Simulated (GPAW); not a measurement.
MnRh:

```xyz
2
Lattice="3.0440 0.0000 0.0000 0.0000 3.0440 0.0000 0.0000 0.0000 3.0440" Properties=species:S:1:pos:R:3 pbc="T T T"
Rh    1.5220    1.5220    1.5220
Mn    0.0000    0.0000    0.0000
```

| Quantity | Value |
| --- | --- |
| Program | GPAW 26.7.0 |
| Task | relaxation of cell and atoms |
| Functional | PBEsol |
| Dispersion | D3(BJ) |
| Potentials or basis | PAW data sets generated in the run's folder for this functional |
| Cutoff | 600 eV |
| Basis | pw |
| k mesh | 9 × 9 × 9 |
| Occupations | fermi-dirac, width 0.05 eV |
| Spin | collinear spin, ferromagnetic start |
| Starting moments | [0.6, 4.0] μB |

At the start: pressure -13.4 GPa; volume 14.10 Å³/atom.

Where does the relaxation end?

Over 4 steps the energy falls by 44.3 meV/atom and the volume is 13.12 Å³/atom (-7.0 %); space group Pm-3m (No. 221, to 0.05 Å); moment 3.99 μB per cell.

Step by step:
| step | energy change (eV) | largest force (eV/Å) | pressure (GPa) | volume (Å³) |
| --- | --- | --- | --- | --- |
| 1 | 0.0000 | 0.0000 | -13.41 | 28.21 |
| 2 | -0.0505 | 0.0000 | -9.27 | 27.50 |
| 3 | -0.0883 | 0.0000 | 1.10 | 26.10 |
| 4 | -0.0887 | 0.0000 | -0.03 | 26.24 |

Final structure:
```
Rh Mn
1.0
     2.97160    0.00000    0.00000
     0.00000    2.97160    0.00000
     0.00000    0.00000    2.97160
Rh Mn
1 1
Direct
  0.50000 0.50000 0.50000
  0.00000 0.00000 0.00000
```

Caveat: each step starts from the last one's moments, so a moment once lost doesn't come back; the real-space grid changes only in steps as the cell moves; pairwise dispersion overbinds metals, which lowers pressure and volume.

Timing: the PBEsol+D3(BJ) cell relaxation behind this (2 atoms in its input) took 2.3 min of wall time on one thread of Arm Neoverse V2. The host was shared, so the time is rough.
